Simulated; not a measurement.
AlPt: the effect of functional

AlPt:

```
Pt Al
1.0
     3.04976    0.00000    0.00000
     0.00000    3.04976    0.00000
     0.00000    0.00000    3.04976
Pt Al
1 1
Direct
  0.50000 0.50000 0.50000
  0.00000 0.00000 0.00000
```

Measurements of this composition are mostly on another form, of space group No. 198.

The cell isn't the ideal one: volume scaled by 0.96.

Alike in all runs:

| Property | Result |
| --- | --- |
| Program | unnamed code |
| Task | single point |
| Potentials or basis | all-electron LAPW, scalar-relativistic |
| Basis error allowed | 0.001 eV/atom |
| k mesh | 9 × 9 × 9 |
| Occupations | fermi-dirac, width 0.05 eV |
| Spin | no spin polarisation |

Q: One run gave: pressure 2.2 GPa. Which functional did it use?
A. LDA
B. r2SCAN
C. PBEsol

A: C.

```csv
functional,cutoff,pressure (GPa)
LDA,238 eV (chosen from the basis error),-2.3
PBEsol,237 eV (chosen from the basis error),2.2
r2SCAN,237 eV (chosen from the basis error),3.5
```

Wall times with 2 atoms in the input: PBEsol single point, 8.7 s; r2SCAN single point, 10 s; LDA single point, 12 s. They ran on one thread of AMD EPYC 7R43 (Zen 3). The times give a sense of scale, and aren't a controlled comparison. The hosts were shared, and the program was a development build.
